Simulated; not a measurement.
**Bands of ScAs**

```yaml
crystal:
  lattice:
    - [0.00000, 2.74113, 2.74113]
    - [2.74113, 0.00000, 2.74113]
    - [2.74113, 2.74113, 0.00000]
  atoms:
    - { symbol: Sc, position: [0.00000, 0.00000, 0.00000] }
    - { symbol: As, position: [0.50000, 0.50000, 0.50000] }
```

Atom numbers follow the list: Sc1, As2.

The cell is the one relaxed in the Materials Project (mp-2052), not relaxed further here; entries there can be hypothetical.

Method: DFT, PBEsol, all-electron LAPW, scalar-relativistic.

Numerical set-up: a Γ-centred 10×10×10 k mesh, Fermi–Dirac smearing of 0.05 eV, basis error target 0.5 meV/atom, no spin polarisation.

Points in fractions of the reciprocal vectors of this cell: Γ (0, 0, 0), X (0.5, 0, 0.5), U (0.625, 0.25, 0.625), K (0.375, 0.375, 0.75), L (0.5, 0.5, 0.5), W (0.5, 0.25, 0.75). The path joins them by straight lines in the order Γ–X–U–K–Γ–L–W–X; legs that retrace an earlier one aren't tabulated. Energies are in eV from the Fermi level.

(1) Metal or insulator at this level of theory?

(2) Tabulate bands 13 to 19, counted from the lowest band of the run, along the path.

Answers

(1) No gap opens: metallic or semimetallic.

(2) 
```csv
k (1/Å),point,band 13,band 14,band 15,band 16,band 17,band 18,band 19
0.00,Γ,-28.11,-11.65,0.87,0.87,0.87,0.93,0.93
0.29,,-28.11,-11.42,-1.18,-0.09,-0.09,0.65,1.47
0.57,,-28.12,-10.84,-2.92,-0.70,-0.70,0.07,1.70
0.86,,-28.13,-10.31,-3.67,-0.94,-0.94,-0.42,1.93
1.15,X,-28.14,-10.13,-3.73,-0.99,-0.99,-0.60,2.04
1.25,,-28.14,-10.11,-3.71,-1.41,-1.05,-0.25,2.15
1.35,,-28.13,-10.07,-3.65,-2.01,-1.20,0.19,2.46
1.45,,-28.13,-10.02,-3.55,-2.61,-1.39,0.61,2.70
1.55,U,-28.13,-9.97,-3.41,-3.15,-1.57,1.05,2.59
1.73,,-28.13,-9.95,-3.50,-3.09,-1.85,1.49,2.46
1.90,,-28.13,-9.94,-3.59,-2.91,-2.11,2.03,2.11
2.08,,-28.13,-9.95,-3.50,-3.09,-1.85,1.49,2.46
2.25,K,-28.13,-9.97,-3.41,-3.15,-1.57,1.05,2.59
2.56,,-28.11,-10.07,-3.92,-2.73,-1.85,2.11,2.34
2.86,,-28.10,-10.70,-3.09,-1.70,-1.52,1.55,2.10
3.16,,-28.10,-11.38,-1.14,-0.52,-0.40,1.10,1.44
3.47,Γ,-28.11,-11.65,0.87,0.87,0.87,0.93,0.93
3.72,,-28.11,-11.47,-0.75,-0.21,-0.21,1.17,1.17
3.97,,-28.11,-10.97,-2.68,-1.16,-1.16,1.61,1.61
4.21,,-28.11,-10.34,-4.24,-1.76,-1.76,2.16,2.16
4.46,L,-28.11,-10.00,-4.88,-1.96,-1.96,2.43,2.43
4.66,,-28.11,-9.99,-4.72,-2.15,-1.93,2.28,2.41
4.87,,-28.12,-9.97,-4.25,-2.55,-1.91,2.12,2.20
5.07,,-28.13,-9.94,-3.59,-2.91,-2.11,2.03,2.11
5.27,W,-28.14,-9.93,-3.05,-3.05,-2.47,2.14,2.14
5.41,,-28.14,-9.96,-3.36,-2.64,-2.30,1.54,2.54
5.56,,-28.14,-10.03,-3.57,-2.13,-1.85,0.80,2.49
5.70,,-28.14,-10.10,-3.69,-1.53,-1.28,0.01,2.22
5.84,X,-28.14,-10.13,-3.73,-0.99,-0.99,-0.60,2.04
```

The run behind this (2 atoms in its input) took 10 s of wall time on one thread (processor not recorded). Launch command: `dft run input.yaml --threads 1 --pin off --max-ram 2048MiB --backend cpu --events-out ev --progress --plain --runs-dir out`. The program was a development build.
